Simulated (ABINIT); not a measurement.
NbRu:

```
Ru Nb
1.0
     2.32893   -1.63712    0.00000
     2.32893    1.63712    0.00000
    -0.01449    0.00000    4.23709
Ru Nb
1 1
Cartesian
  2.3217 0.0000 2.1185
  0.0000 0.0000 0.0000
```

The cell comes from a database or a generator and needn't be the stable form of this composition.

* Program: ABINIT 10.8.3 (patched build)
* Task: single point
* Functional: PBE
* Potentials or basis: JTH PAW PBE v2.0
* Cutoff: 435 eV
* k mesh: 10 × 10 × 6
* Occupations: fermi-dirac, width 0.05 eV
* Spin: no spin polarisation

On this cell: pressure -2.9 GPa; largest force under 0.003 eV/Å; band gap on the k mesh none (metal or under the smearing width).

The same run follows on a disturbed copy (atoms moved at random, drawn with an rms of 0.05 Å):

```xyz
2
Lattice="2.3289 -1.6371 0.0000 2.3289 1.6371 0.0000 -0.0145 0.0000 4.2371" Properties=species:S:1:pos:R:3 pbc="T T T"
Ru    2.3649    0.0060    2.1516
Nb   -0.0015   -0.0192    0.0467
```

What changes?

The energy (extrapolated to zero smearing) moves by +2.2 meV/atom; pressure -2.9 GPa; largest force 0.194 eV/Å; band gap on the k mesh none (metal or under the smearing width).

Forces in eV/Å, atoms in the order of the input:
```
Ru  -0.124 -0.090  0.120
Nb   0.124  0.090 -0.120
```

Stress tensor (GPa, compression positive):
```
-3.53 -0.02  0.16
-0.02 -2.53 -0.02
 0.16 -0.02 -2.78
```

Cost: of two timed runs behind this (PBE single point; inputs of 2 atoms), the shorter took 1.8 min of wall time and the longer 3.1 min, on one thread of Arm Neoverse N1. Launch command: `abinit run.abi > log 2>&1`. The hosts were shared with other jobs.
